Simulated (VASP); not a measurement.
# C: bands with their orbital characters

C, Fd-3m (no. 227), 2 atoms in the cell. PBE, projected bands; PAW potentials C (PBE set).

## Input

INCAR:
```
SYSTEM = C
PREC     = Accurate       ! precision mode
ENCUT    = 700            ! plane-wave cutoff, eV
EDIFF    = 1E-6           ! SCF threshold, eV
ISMEAR   = 0              ! smearing method
SIGMA    = 0.02           ! smearing width, eV
LASPH    = .True.         ! aspherical terms in the spheres
LREAL    = .False.        ! projectors in reciprocal space
ALGO     = Normal         ! electronic algorithm
NELM     = 120            ! most SCF steps
LWAVE    = .False.        ! write WAVECAR
LCHARG   = .False.        ! write CHGCAR
NBANDS   = 11             ! bands
KPAR     = 2            
GGA      = PE             ! functional
LORBIT   = 11             ! projections on sites
```

KPOINTS:
```
Automatic mesh
0
Gamma
  13 13 13
  0 0 0
```

KPOINTS_OPT:
```
path GXWKGLUWLK,UX
10
line-mode
reciprocal
 0.0000000000  0.0000000000  0.0000000000  G
 0.5000000000  0.0000000000  0.5000000000  X

 0.5000000000  0.0000000000  0.5000000000  X
 0.5000000000  0.2500000000  0.7500000000  W

 0.5000000000  0.2500000000  0.7500000000  W
 0.3750000000  0.3750000000  0.7500000000  K

 0.3750000000  0.3750000000  0.7500000000  K
 0.0000000000  0.0000000000  0.0000000000  G

 0.0000000000  0.0000000000  0.0000000000  G
 0.5000000000  0.5000000000  0.5000000000  L

 0.5000000000  0.5000000000  0.5000000000  L
 0.6250000000  0.2500000000  0.6250000000  U

 0.6250000000  0.2500000000  0.6250000000  U
 0.5000000000  0.2500000000  0.7500000000  W

 0.5000000000  0.2500000000  0.7500000000  W
 0.5000000000  0.5000000000  0.5000000000  L

 0.5000000000  0.5000000000  0.5000000000  L
 0.3750000000  0.3750000000  0.7500000000  K

 0.6250000000  0.2500000000  0.6250000000  U
 0.5000000000  0.0000000000  0.5000000000  X
```

POSCAR:
```
C
1.0
    0.0000000000      1.7833700000      1.7833700000
    1.7833700000      0.0000000000      1.7833700000
    1.7833700000      1.7833700000      0.0000000000
C
2
Direct
    0.7500000000      0.7500000000      0.7500000000
    0.5000000000      0.5000000000      0.5000000000
```

Commands:
```
cat potpaw_PBE.64/C/POTCAR > POTCAR
mpirun -np 2 vasp_std > vasp.out
```

## Result

- Gap on the path (eV): 4.14
- Valence top (shares of the projected weight): C p 1.00
- Conduction bottom (shares of the projected weight): C p 0.43, C s 0.56

Characters of the bands next to the gap or Fermi level:

| k point | Band | Energy (eV) | Character |
|---|---|---|---|
| G | 2 | 9.725 | C p 100 % |
| G | 3 | 9.725 | C p 100 % |
| G | 4 | 9.725 | C p 100 % |
| G | 5 | 15.316 | C p 100 % |
| G | 6 | 15.316 | C p 100 % |
| G | 7 | 15.316 | C p 100 % |
| X | 2 | -3.037 | C s 65 %, C p 35 % |
| X | 3 | 3.428 | C p 100 % |
| X | 4 | 3.428 | C p 100 % |
| X | 5 | 14.487 | C s 70 %, C p 30 % |
| X | 6 | 14.487 | C s 70 %, C p 30 % |
| X | 7 | 26.530 | C p 100 % |
| W | 2 | -2.246 | C s 69 %, C p 31 % |
| W | 3 | 1.404 | C p 100 % |
| W | 4 | 1.404 | C p 100 % |
| W | 5 | 20.350 | C p 100 % |
| W | 6 | 20.350 | C p 100 % |
| W | 7 | 22.043 | C p 63 %, C s 37 % |
| K | 2 | -2.006 | C s 58 %, C p 42 % |
| K | 3 | 0.410 | C p 100 % |
| K | 4 | 4.363 | C p 100 % |
| K | 5 | 15.405 | C s 57 %, C p 43 % |
| K | 6 | 20.472 | C p 74 %, C s 26 % |
| K | 7 | 24.090 | C p 100 % |

VASP 6.6.1 took 10 s on 2 cores (AMD EPYC 7R13 (Zen 3)), a shared host.
